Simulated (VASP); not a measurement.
# Si11C12 (a cell with a defect) in VASP: settings compared

One crystal, Si11C12 (a cell with a defect), is run at these levels: LDA, PBEsol, HSE06; tasks: single point.

Program: VASP 6.6.1. These are calculated values, not measurements. Logs are shortened: lines on timing, memory, paths and dates and some standing lists are left out, and cuts for length are marked.

**1. Starting point**

The cell holds a defect, 23 atoms: a = 9.245 Å, b = 6.163 Å, c = 6.163 Å, α = 60.00°, β = 60.00°, γ = 60.00°.

**2. Single point, LDA, collinear spin, ferromagnetic start**

Input file INCAR:

```
PREC = Accurate ; ENCUT = 450
EDIFF = 1E-5 ; ISMEAR = 0
SIGMA = 0.03 ; LREAL = Auto
LASPH = T ; NELM = 120
ALGO = Normal ; ISIF = 2
LWAVE = F ; LCHARG = F
ISPIN = 2 ; MAGMOM = 0 0 0 0 0 0 0 0 0 0 0 0.25 0.25 0.25 0 0 0 0 0 0.25 0 0 0
LORBIT = 11 ; NUPDOWN = 1
GGA = CA ; NBANDS = 67
NELECT = 93.0 ; ISYM = 0
KPAR = 4
```

Input file KPOINTS:

```
regular mesh
0
Gamma
  2 3 3
```

Input file POSCAR:

```
Si11C12                                 
1.0
    0.0000000000      6.5370000000      6.5370000000
    4.3580000000      0.0000000000      4.3580000000
    4.3580000000      4.3580000000      0.0000000000
  Si              C             
    11    12
Direct
     0.9988861407971126    0.9980134292454452    0.5031942178552392
     0.9987007761509887    0.5011499405191933    0.0006723321013525
     0.9984894188628699    0.5005821162165772    0.5036183834144750
     0.3331607711701792    0.0002352811500779    0.0019724351656053
     0.3348603536342692    0.9998433157007723    0.4988133099672482
     0.3347369139848931    0.4971375650519236    0.0018276147367643
     0.3335364470055218    0.4989560160376689    0.5010266354445807
     0.6739998156951537    0.9977021863981149    0.9995263657844443
     0.6690781415759535    0.0000508133168391    0.4971109267986283
     0.6689361145507107    0.4949874329188338    0.0024174971472066
     0.6686744479864652    0.4980975160917067    0.5004351508128150
     0.0906815811621500    0.1368552257181153    0.1388798930634270
     0.0912784011905461    0.1347509558228836    0.5932796532967965
     0.0911620440745027    0.5905009742489743    0.1378893706390449
     0.0834396173351469    0.6240991705677814    0.6268766725851310
     0.4257948377936362    0.1190725941115141    0.1208824230191342
     0.4161851185974376    0.1240141787440250    0.6280608569399632
     0.4160712052559084    0.6265167926381754    0.1259972266827347
     0.4183106078287826    0.6233781621163078    0.6253009896696572
     0.7338056358596313    0.1331542110160134    0.1352598779978282
     0.7511238684434798    0.1235291273262604    0.6254001787618085
     0.7509087007429185    0.6235581319385802    0.1258203327661502
     0.7492410403017481    0.6250308631042079    0.6274856553499744
```

Potentials or basis: VASP PAW LDA potentials, release 64 (Si, C).

Launch:

```sh
$ cat potpaw_LDA.64/Si/POTCAR potpaw_LDA.64/C/POTCAR > POTCAR
$ mpirun -np 4 vasp_std > vasp.out
```

OUTCAR:

```text
PREC = Accurate
   ENCUT = 450
   EDIFF = 1E-5
   ISMEAR = 0
   LREAL = Auto
   LASPH = T
   NELM = 120
   ISIF = 2
   ISPIN = 2
   LORBIT = 11
   NUPDOWN = 1
   GGA = CA
   NELECT = 93.0
   ISYM = 0

 ion  position               nearest neighbor table
   1  0.999  0.998  0.503-  12 1.84  13 1.85  21 1.87  15 1.88   8 3.03   9 3.06   2 3.06   3 3.07
                            11 3.07   7 3.08   4 3.09   3 3.10   5 3.10   2 3.10
   2  0.999  0.501  0.001-  12 1.84  14 1.85  22 1.87  15 1.88   8 3.03  10 3.06   1 3.06  11 3.07
                             3 3.07   7 3.09   4 3.09   3 3.10   6 3.10   1 3.10
   3  0.998  0.501  0.504-  14 1.85  13 1.85  23 1.88  15 1.88  10 3.06   9 3.06   2 3.07   1 3.07
                            11 3.07   7 3.08   1 3.10   2 3.10   5 3.10   6 3.10
   4  0.333  0.000  0.002-  12 1.84  18 1.88  17 1.88  16 1.90   5 3.07   6 3.07   7 3.08   7 3.08
                             2 3.09   1 3.09   6 3.09   5 3.09   9 3.11  10 3.11   8 3.14
   5  0.335  1.000  0.499-  13 1.84  17 1.89  19 1.89  16 1.90   6 3.06   4 3.07   7 3.08   9 3.09
                             7 3.09  11 3.09   4 3.09   3 3.10   1 3.10   6 3.10   8 3.11
   6  0.335  0.497  0.002-  14 1.84  18 1.89  19 1.89  16 1.90   5 3.06   4 3.07   7 3.08  10 3.08
                             7 3.09  11 3.09   4 3.09   2 3.10   5 3.10   3 3.10   8 3.11
   7  0.334  0.499  0.501-  17 1.89  18 1.89  15 1.89  19 1.89   6 3.08   5 3.08   4 3.08   4 3.08
                             3 3.08   1 3.08   5 3.09   6 3.09  10 3.09   2 3.09   9 3.09  11 3.09
   8  0.674  0.998  1.000-  20 1.82  16 1.87  21 1.88  22 1.88   2 3.03   1 3.03  10 3.05   9 3.05
                            11 3.08  11 3.08   5 3.11   6 3.11   9 3.11  10 3.11   4 3.14
   9  0.669  0.000  0.497-  20 1.83  21 1.89  23 1.89  17 1.91  10 3.05   8 3.05   1 3.06   3 3.06
                            11 3.08   5 3.09  11 3.09   7 3.09   4 3.11   8 3.11  10 3.11
  10  0.669  0.495  0.002-  20 1.83  22 1.89  23 1.89  18 1.91   9 3.05   8 3.05   3 3.06   2 3.06
                            11 3.08   6 3.08  11 3.09   7 3.09   4 3.11   8 3.11   9 3.11
  11  0.669  0.498  0.500-  21 1.88  22 1.89  23 1.89  19 1.89   2 3.07   3 3.07   1 3.07  10 3.08
                             9 3.08   8 3.08   8 3.08   9 3.09  10 3.09   6 3.09   5 3.09   7 3.09
  12  0.091  0.137  0.139-   4 1.84   2 1.84   1 1.84
  13  0.091  0.135  0.593-   5 1.84   1 1.85   3 1.85
  14  0.091  0.591  0.138-   6 1.84   2 1.85   3 1.85
  15  0.083  0.624  0.627-   2 1.88   1 1.88   3 1.88   7 1.89
  16  0.426  0.119  0.121-   8 1.87   4 1.90   5 1.90   6 1.90
  17  0.416  0.124  0.628-   4 1.88   7 1.89   5 1.89   9 1.91
  18  0.416  0.627  0.126-   4 1.88   7 1.89   6 1.89  10 1.91
  19  0.418  0.623  0.625-  11 1.89   7 1.89   5 1.89   6 1.89
  20  0.734  0.133  0.135-   8 1.82  10 1.83   9 1.83
  21  0.751  0.124  0.625-   1 1.87   8 1.88  11 1.88   9 1.89
  22  0.751  0.624  0.126-   2 1.87   8 1.88  11 1.89  10 1.89
  23  0.749  0.625  0.627-   3 1.88  11 1.89  10 1.89   9 1.89

IMPORTANT INFORMATION: All symmetrisations will be switched off!
NOSYMM: (Re-)initialisation of all symmetry stuff for point group C_1.

----------------------------------------------------------------------------------------

                                     Primitive cell

  volume of cell :     248.3036

  direct lattice vectors                    reciprocal lattice vectors
     0.000000000  6.537000000  6.537000000    -0.076487685  0.076487685  0.076487685
     4.358000000  0.000000000  4.358000000     0.114731528 -0.114731528  0.114731528
     4.358000000  4.358000000  0.000000000     0.114731528  0.114731528 -0.114731528

  length of vectors
     9.244714057  6.163142705  6.163142705     0.132480557  0.198720836  0.198720836

  position of ions in fractional coordinates (direct lattice)
     0.998886141  0.998013429  0.503194218
     0.998700776  0.501149941  0.000672332
     0.998489419  0.500582116  0.503618383
     0.333160771  0.000235281  0.001972435
     0.334860354  0.999843316  0.498813310
     0.334736914  0.497137565  0.001827615
[... 15 lines left out ...]
     0.750908701  0.623558132  0.125820333
     0.749241040  0.625030863  0.627485655

  ion indices of the primitive-cell ions
   primitive index   ion index
                 1           1
                 2           2
                 3           3
                 4           4
                 5           5
                 6           6
[... 15 lines left out ...]
                22          22
                23          23

----------------------------------------------------------------------------------------

 KPOINTS: regular mesh

Automatic generation of k-mesh.
 Grid dimensions read from file:
 generate k-points for:    2    3    3

 Generating k-lattice:

  Cartesian coordinates                     Fractional coordinates (reciprocal lattice)
[... 46 lines left out ...]
   ENCUT  =  450.0 eV  33.07 Ry    5.75 a.u.  15.99 10.66 10.66*2*pi/ulx,y,z
   NELM   =    120;   NELMIN=  2; NELMDL= -5     # of ELM steps
   EDIFF  = 0.1E-04   stopping-criterion for ELM
   LREAL  =      T    real-space projection
   EDIFFG = 0.1E-03   stopping-criterion for IOM
   NSW    =      0    number of steps for IOM
   IBRION =     -1    ionic relax: 0-MD 1-quasi-New 2-CG
   NFREE  =      0    steps in history (QN), initial steepest desc. (CG)
   ISIF   =      2    stress and relaxation
   ISYM   =      0    0-nonsym 1-usesym 2-fastsym
   POTIM  = 0.5000    time-step for ionic-motion
   TEBEG  =    0.0;   TEEND  =   0.0 temperature during run
   PSTRESS=    0.0 pullay stress
   NELECT =      93.0000    total number of electrons
   NUPDOWN=       1.0000    fix difference up-down
   EMIN   =  10.00;   EMAX   =-10.00  energy-range for DOS
   EFERMI =   0.00;   METHOD = LEGACY
   ISMEAR =     0;   SIGMA  =   0.03  broadening in eV -4-tet -1-fermi 0-gaus
   EFERMI_NEDOS =   21; number of points for ismear=-14 and -15
   IALGO  =     38    algorithm
   IMIX   =      4    mixing-type and parameters
     AMIX     =   0.40;   BMIX     =  1.00
     AMIX_MAG =   1.60;   BMIX_MAG =  1.00
  volume/ion in A,a.u.               =      10.80        72.85
  Fermi-wavevector in a.u.,A,eV,Ry     =   1.180071  2.230011 18.947035  1.392568
  Thomas-Fermi vector in A             =   2.316370
   LORBIT       =     11    0 simple, 1 ext, 2 COOP (PROOUT), +10 PAW based schemes
   GGA     = CA    functional components
   LHFCALC =     F    Hartree Fock is set to
   AEXX    =    0.0000 exact exchange contribution
   IVDW    =     0    specifies the selected vdW correction
   LEPSILON=     F    determine dielectric tensor
   LRPA    =     F    only Hartree local field effects (RPA)
 spin polarized calculation
 Gauss-broadening in eV      SIGMA  =   0.03
  energy-cutoff  :      450.00
  volume of cell :      248.30
 maximum number of plane-waves:      5443
 NGX is ok and might be reduce to    64
   NGX = 31   NGY = 21   NGZ = 21

 number of electron      93.0000003 magnetization       1.0000000

 Free energy of the ion-electron system (eV)
  ---------------------------------------------------
  ext. energy  EPLUGINS =         0.00000000
  ---------------------------------------------------
  free energy    TOTEN  =      -178.16827394 eV

  energy without entropy =     -178.16699586  energy(sigma->0) =     -178.16763490

 E-fermi :   8.1371     XC(G=0): -11.3280

 val. band max:        8.2015745498   @ k =   0.0000   0.3333   0.3333
 cond. band min:       8.1416650344   @ k =   0.5000  -0.3333   0.3333
 fundamental gap:     -0.0599095154
 Fermi energy:         8.2592863876

 spin component 1

 k-point     1 :       0.0000    0.0000    0.0000
  band No.  band energies     occupation
      1      -8.0466      1.00000
      2      -6.0707      1.00000
      3      -5.8896      1.00000
      4      -4.5528      1.00000
      5      -4.5208      1.00000
      6      -4.3758      1.00000
[... 599 lines left out ...]
     57      12.8022      0.00000
     58      12.9780      0.00000
 Fermi energy:         8.1371120246

 spin component 2

 k-point     1 :       0.0000    0.0000    0.0000
  band No.  band energies     occupation
      1      -8.0096      1.00000
      2      -6.0369      1.00000
      3      -5.8346      1.00000
      4      -4.5212      1.00000
      5      -4.4899      1.00000
      6      -4.3388      1.00000
[... 599 lines left out ...]
     57      12.8407      0.00000
     58      13.0271      0.00000
 [bands above 58 left out]

------------------------ aborting loop because EDIFF is reached ----------------------------------------

  FORCE on cell =-STRESS in cart. coord.  units (eV):
  Direction    XX          YY          ZZ          XY          YZ          ZX
  --------------------------------------------------------------------------------------
  -------------------------------------------------------------------------------------
  Total        6.8803249      6.1652471      6.1639321     -1.8886949      1.2839507     -1.8786205
  in kB       44.3952595     39.7812234     39.7727388    -12.1867939      8.2846851    -12.1217889
  external PRESSURE =      41.3164072 kB  Pullay stress =       0.0000000 kB

 VOLUME and BASIS-vectors are now :
 -----------------------------------------------------------------------------
  energy-cutoff  :      450.00
  volume of cell :      248.30
      direct lattice vectors                 reciprocal lattice vectors
     0.000000000  6.537000000  6.537000000    -0.076487685  0.076487685  0.076487685
     4.358000000  0.000000000  4.358000000     0.114731528 -0.114731528  0.114731528
     4.358000000  4.358000000  0.000000000     0.114731528  0.114731528 -0.114731528

 POSITION                                       TOTAL-FORCE (eV/Angst)
 -----------------------------------------------------------------------------------
      6.54226      8.72264     10.87906        -0.003231      0.006785      0.033461
      2.18694      6.53144      8.71252        -0.010954      0.028102      0.001463
      4.37631      8.72189      8.70866        -0.038646     -0.000021     -0.002122
      0.00962      2.18647      2.17890        -0.003583     -0.008108     -0.004739
      6.53115      4.36281      6.54630         0.020713      0.002847     -0.019148
      2.17449      2.19614      4.35470         0.021944     -0.008715     -0.005787
[... 15 lines left out ...]
      3.26579      5.45702      7.62616         0.010194      0.000863      0.007637
      5.45847      7.63237      7.62167        -0.008914      0.001329      0.005643
 -----------------------------------------------------------------------------------
    total drift:                               -0.004682     -0.005463      0.002797

  FREE ENERGIE OF THE ION-ELECTRON SYSTEM (eV)
  ---------------------------------------------------
  free  energy   TOTEN  =      -178.1682739386 eV

  energy  without entropy=     -178.1669958646  energy(sigma->0) =     -178.16763490

 total charge

# of ion       s       p       d       tot
------------------------------------------
    1        0.718   1.017   0.000   1.735
    2        0.718   1.018   0.000   1.736
    3        0.717   1.010   0.000   1.727
    4        0.720   1.009   0.000   1.729
    5        0.717   0.998   0.000   1.715
    6        0.717   0.997   0.000   1.714
[... 15 lines left out ...]
   22        0.833   1.729   0.000   2.561
   23        0.832   1.723   0.000   2.555
--------------------------------------------------
tot         18.036  31.216   0.000  49.252

 magnetization (x)

# of ion       s       p       d       tot
------------------------------------------
    1       -0.001  -0.001   0.000  -0.002
    2       -0.001  -0.001   0.000  -0.002
    3       -0.001  -0.002   0.000  -0.003
    4        0.001   0.004   0.000   0.005
    5       -0.000  -0.000   0.000  -0.000
    6       -0.000  -0.000   0.000  -0.000
[... 15 lines left out ...]
   22        0.000   0.004   0.000   0.004
   23        0.000   0.002   0.000   0.002
--------------------------------------------------
tot          0.025   0.472   0.000   0.497
```

It took 5.4 min on 4 MPI ranks of AMD EPYC 7R43 (Zen 3), shared host; peak memory 0.38 GiB.

Results:

- Free energy: -178.1683 eV
- Largest force: 0.190 eV/Å
- Net moment: 1.00 μB per cell
- Site moments: Si -0.00, +0.01; C +0.06, +0.10, +0.00, +0.03, +0.01, +0.18 μB
- Valence electrons inside the program's atomic spheres: Si 1.74, 1.73, 1.72, 1.71; C 2.47, 2.46, 2.56, 2.54, 2.50

Forces on the atoms (eV/Å):
```
Si  -0.003  0.007  0.033
Si  -0.011  0.028  0.001
Si  -0.039  0.000 -0.002
Si  -0.004 -0.008 -0.005
Si   0.021  0.003 -0.019
Si   0.022 -0.009 -0.006
Si   0.007 -0.013 -0.007
Si   0.065  0.027  0.011
Si  -0.046 -0.040  0.046
Si  -0.037  0.047 -0.028
Si  -0.001 -0.012  0.003
C    0.070  0.114  0.102
C   -0.097 -0.127  0.103
C   -0.112  0.089 -0.103
C   -0.005 -0.021  0.002
C    0.018 -0.013 -0.004
C    0.019  0.015 -0.001
C    0.001  0.004 -0.012
C    0.005 -0.007 -0.023
C    0.100 -0.094 -0.096
C    0.024  0.008 -0.010
C    0.010  0.001  0.008
C   -0.009  0.001  0.006
```

Caveat: the k mesh is coarse (spacing up to 0.42 Å⁻¹), so the values aren't converged; the cell is charged against a uniform background, so pressure and absolute levels hang on convention; the cutoff is under 1.25 times the usual one of these potentials, so pressure, stress and relaxed cells hold a basis-set (Pulay) error; the total moment is fixed, so each spin has its own Fermi level.

**3. Single point, PBEsol, collinear spin, ferromagnetic start**

INCAR: that of step 2 with these lines changed.

```diff
@@ -8,3 +8,3 @@
 LORBIT = 11 ; NUPDOWN = 1
-GGA = CA ; NBANDS = 67
+GGA = PS ; NBANDS = 67
 NELECT = 93.0 ; ISYM = 0
```

Input file KPOINTS:

```
regular mesh
0
Gamma
  3 4 4
```

POSCAR is that of step 2.

Potentials or basis: VASP PAW PBE potentials, release 64 (Si, C).

Launch:

```sh
$ cat potpaw_PBE.64/Si/POTCAR potpaw_PBE.64/C/POTCAR > POTCAR
$ mpirun -np 4 vasp_std > vasp.out
```

It took 13 min on 4 MPI ranks of AMD EPYC 7R43 (Zen 3), shared host; peak memory 0.71 GiB.

It converged, with:

| Quantity | Value |
| --- | --- |
| Free energy | -169.9342 eV |
| Largest force | 0.073 eV/Å |
| Net moment | 1.00 μB per cell |
| Site moments | Si -0.00, +0.01; C +0.05, +0.12, +0.00, +0.03, +0.01, +0.17 μB |
| Valence electrons inside the program's atomic spheres | Si 1.72, 1.70, 1.69; C 2.46, 2.55, 2.54, 2.50, 2.56 |

Forces on the atoms (eV/Å):
```
Si   0.028  0.004 -0.053
Si   0.021 -0.059 -0.002
Si   0.015 -0.017 -0.021
Si  -0.031  0.033  0.038
Si  -0.020  0.015  0.025
Si  -0.019  0.035  0.007
Si  -0.008 -0.007 -0.001
Si   0.052  0.021  0.006
Si  -0.035 -0.053  0.038
Si  -0.026  0.039 -0.041
Si  -0.007 -0.008  0.007
C    0.040  0.045  0.033
C   -0.019 -0.029 -0.010
C   -0.034 -0.023 -0.007
C   -0.018 -0.012  0.011
C   -0.012 -0.025 -0.015
C    0.026  0.032 -0.023
C    0.007 -0.018  0.004
C    0.017 -0.013 -0.029
C   -0.008  0.041  0.039
C    0.024  0.005 -0.015
C    0.010 -0.004  0.005
C   -0.004 -0.002  0.003
```

Caveat: the cell is charged against a uniform background, so pressure and absolute levels hang on convention; the cutoff is under 1.25 times the usual one of these potentials, so pressure, stress and relaxed cells hold a basis-set (Pulay) error; the PAW data sets were made with another functional, which shifts forces and pressure a little; the total moment is fixed, so each spin has its own Fermi level.

(Continued in part 2 of 3.)
